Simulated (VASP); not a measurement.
A run of VASP 6.6.1:

Contents of run.py:

```python
from ase.calculators.vasp import Vasp
from ase.dft.bandgap import bandgap
from ase.io import read

atoms = read('ScS.cif')
calc = Vasp(
    directory='calc',
    xc='pbe',
    pp='PBE',
    setups='recommended',
    pp_version='54',
    prec='Accurate',
    encut=520,
    ediff=1e-07,
    ismear=0,
    sigma=0.1,
    lreal=False,
    lasph=True,
    nelm=100,
    algo='Fast',
    isif=2,
    lwave=False,
    lcharg=False,
    kpts=[9, 9, 9],
    gamma=True,
    nbands=16,
)
atoms.calc = calc

print('energy (eV):', atoms.get_potential_energy())
print('free energy (eV):', atoms.get_potential_energy(force_consistent=True))
print('forces (eV/A):')
print(atoms.get_forces())
print('stress (eV/A^3, Voigt):', atoms.get_stress())
print('Fermi level (eV):', calc.get_fermi_level())
gap, top, bottom = bandgap(calc)
print('band gap (eV):', gap, 'from (spin, k, band)', top, 'to', bottom)
```

ScS.cif

```cif
data_ScS
_cell_length_a 3.65291363
_cell_length_b 3.65291363
_cell_length_c 3.65291363
_cell_angle_alpha 60.00000000
_cell_angle_beta 60.00000000
_cell_angle_gamma 60.00000000
_space_group_name_H-M_alt 'P1'
_space_group_name_Hall 'P 1'
_space_group_IT_number 1
loop_
_space_group_symop_operation_xyz
'x,y,z'
loop_
_atom_site_label
_atom_site_type_symbol
_atom_site_symmetry_multiplicity
_atom_site_Wyckoff_symbol
_atom_site_fract_x
_atom_site_fract_y
_atom_site_fract_z
_atom_site_occupancy
Sc1 Sc 1 a 0.5000000000 0.5000000000 0.5000000000 1
S1 S 1 a 0.0000000000 0.0000000000 0.0000000000 1
```

Potentials or basis: VASP PAW PBE potentials, release 54 (Sc_sv, S).

Command:

```sh
$ python run.py
```

Hardware: 1 thread of Intel(R) Xeon(R) 6975P-C (Granite Rapids) (shared host).

**Question.** Estimate the wall time of this run.

**Answer.** Wall time 29 s on 1 thread of Intel(R) Xeon(R) 6975P-C (Granite Rapids), with other jobs on the host, peak memory 0.14 GiB. Counts: scf iterations 19, k points 35.
